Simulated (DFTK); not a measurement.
**TlBr under changes of volume**

One of the cells (37.328 Å³/atom); the others are scaled copies at fixed shape and fractional positions:

```xyz
2
Lattice="0.0000 3.3420 3.3420 3.3420 0.0000 3.3420 3.3420 3.3420 0.0000" Properties=species:S:1:pos:R:3 pbc="T T T"
Tl    0.0000    0.0000    0.0000
Br    3.3420    3.3420    3.3420
```

The cell comes from a database or a generator and needn't be the stable form of this composition.

```yaml
Program: DFTK 0.8.2
Functional: PBE
Potentials_or_basis: dojo.nc.sr.pbe.v0_4_1.standard.upf (PBE)
Cutoff: 1007 eV
k_mesh: 7 × 7 × 7
Occupations: fermi-dirac, width 0.05 eV
Spin: no spin polarisation
```

```tsv
volume (Å³/atom)	energy over the lowest point (meV/atom)	pressure (GPa)	gap on the mesh (eV)
35.088	21.82	2.1	2.26
35.835	13.35	1.6	2.32
36.582	?	?	?
37.328	3.03	0.7	2.44
38.075	0.71	0.3	2.49
38.821	0.00	0.0	2.54
39.568	0.74	-0.3	2.59
```

**Question.** What does the run at 36.582 Å³/atom give?

**Answer.** Energy over the lowest point 7.17 meV/atom; pressure 1.1 GPa; gap on the mesh 2.38 eV.

Worked out: A Birch-Murnaghan fit of order 3 (a polynomial in V^(-2/3)) to the other rows has its minimum at 38.80 Å³/atom with B0 = V·E''(V) = 16.1 GPa and B' = 5.0. It gives 7.17 meV/atom at 36.582 Å³/atom, against the run's 7.17, and -dE/dV = 1.1 GPa, against 1.1. A straight line through the other rows of the gap, of slope 2.75 eV per unit of ln V (its deformation potential), gives 2.38 eV, against the run's 2.38.

Energies are extrapolated to zero smearing.

Caveats: spin-orbit coupling is left out, which as a rule narrows the gap of such compounds by several tenths of an eV; an odd mesh through Γ misses points on the zone boundary, where band edges often lie.

Run times: 7 timed runs behind this (PBE single point; inputs of 2 atoms) took 41 to 50 s of wall time each (median 48 s), on one thread of Intel Xeon 6975P-C (Granite Rapids). Launch command: `julia --threads=1 run.jl`. The hosts were shared with other jobs.
